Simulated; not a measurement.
TiSi:

```
CELL_PARAMETERS angstrom
3.79895 0.00000 0.00000
0.00000 1.80670 2.13948
0.00000 -1.80670 2.13948
ATOMIC_POSITIONS crystal
Ti 0.00000 0.04484 0.04484
Si 0.50000 0.55666 0.55666
```

The cell comes from a database or a generator and needn't be the stable form of this composition.

Base run:

* Program: an electronic-structure code
* Functional: PBEsol
* Potentials or basis: all-electron LAPW, scalar-relativistic
* Cutoff: 237 eV (chosen from the basis error)
* Basis error allowed: 0.001 eV/atom
* k mesh: 7 × 10 × 10
* Occupations: fermi-dirac, width 0.05 eV
* Spin: no spin polarisation
* Hubbard terms: Ti d U = 4 eV

Its results: band gap on the k mesh none (metal or under the smearing width); pressure 2.3 GPa; largest force 0.063 eV/Å.

**Question.** After a change of settings the same cell gave: band gap on the k mesh none (metal or under the smearing width); pressure 8.1 GPa; largest force 0.088 eV/Å. Which change was it?
A. hubbard terms from Ti d U = 4 eV to Ti d U = 2 eV
B. hubbard terms from Ti d U = 4 eV to none
C. hubbard terms from Ti d U = 4 eV to Ti d U = 6 eV

**Answer.** C.

Caveats: U is the effective U less J, on atomic orbitals that reach past the spheres; U without spin polarisation on a metal has little footing; the U is typed as a test and isn't derived for this compound.

Run times: 5 timed runs behind this (inputs of 2 atoms) took 43 to 79 s of wall time each (median 62 s), on one thread of Intel Xeon at 2.5 GHz (Skylake/Cascade Lake). Launch command: `dft run input.yaml --threads 1 --pin off --max-ram 3072MiB --backend cpu --events-out ev --progress --plain --runs-dir out`. The hosts were shared, and the program was a development build.
